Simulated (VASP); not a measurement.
## EuMg2Sb2 under changes of volume

One of the cells (30.080 Å³/atom); the others are scaled copies at fixed shape and fractional positions:

```xyz
5
Lattice="4.7261 0.0000 0.0000 -2.3630 4.0929 0.0000 0.0000 0.0000 7.7752" Properties=species:S:1:pos:R:3 pbc="T T T"
Eu    0.0000    0.0000    0.0000
Sb    0.0000    2.7286    1.9663
Sb    2.3630    1.3643    5.8088
Mg    2.3630    1.3643    2.8706
Mg    0.0000    2.7286    4.9046
```

```yaml
Program: VASP 6.6.1
Functional: PBEsol
Potentials_or_basis: VASP PAW PBE potentials, release 64 (Eu, Sb, Mg)
Cutoff: 520 eV
k_mesh: 7 × 7 × 4
Occupations: fermi-dirac, width 0.05 eV
Spin: collinear spin, ferromagnetic start
Starting_moments: "[7.0, 0.0, 0.0, 0.0, 0.0] μB"
```

| volume (Å³/atom) | energy over the lowest point (meV/atom) | pressure (GPa) | largest force (eV/Å) |
| --- | --- | --- | --- |
| 27.721 | ? | ? | ? |
| 28.310 | 0.00 | 0.4 | 0.327 |
| 28.900 | 0.18 | -0.5 | 0.271 |
| 30.080 | 9.67 | -2.1 | 0.169 |
| 30.670 | 18.39 | -2.7 | 0.123 |
| 31.259 | 29.39 | -3.3 | 0.081 |

Task: What does the run at 27.721 Å³/atom give?

Result: Energy over the lowest point 3.35 meV/atom; pressure 1.4 GPa; largest force 0.385 eV/Å.

Worked out: A Birch-Murnaghan fit of order 3 (a polynomial in V^(-2/3)) to the other rows has its minimum at 28.57 Å³/atom with B0 = V·E''(V) = 44 GPa and B' = 4.1 at fixed shape and positions, which overstates the stiffness. It gives 3.31 meV/atom at 27.721 Å³/atom, against the run's 3.35, and -dE/dV = 1.4 GPa, against 1.4.

Energies are extrapolated to zero smearing.

Caveats: the PAW data sets were made with another functional, which shifts forces and pressure a little; a cell with one magnetic atom can't hold antiferromagnetic order, which such compounds often take; without U or exact exchange the f levels are misplaced, which can close gaps and shift moments and volumes.

Timing: 6 timed runs behind this (PBEsol equation of state; inputs of 5 atoms) took 4.2 to 5.5 min of wall time each (median 5.1 min), on 2 MPI ranks of AMD EPYC 7R13 (Zen 3). Launch command: `mpirun -np 2 vasp_std > vasp.out`. The hosts were shared, so the times are rough.
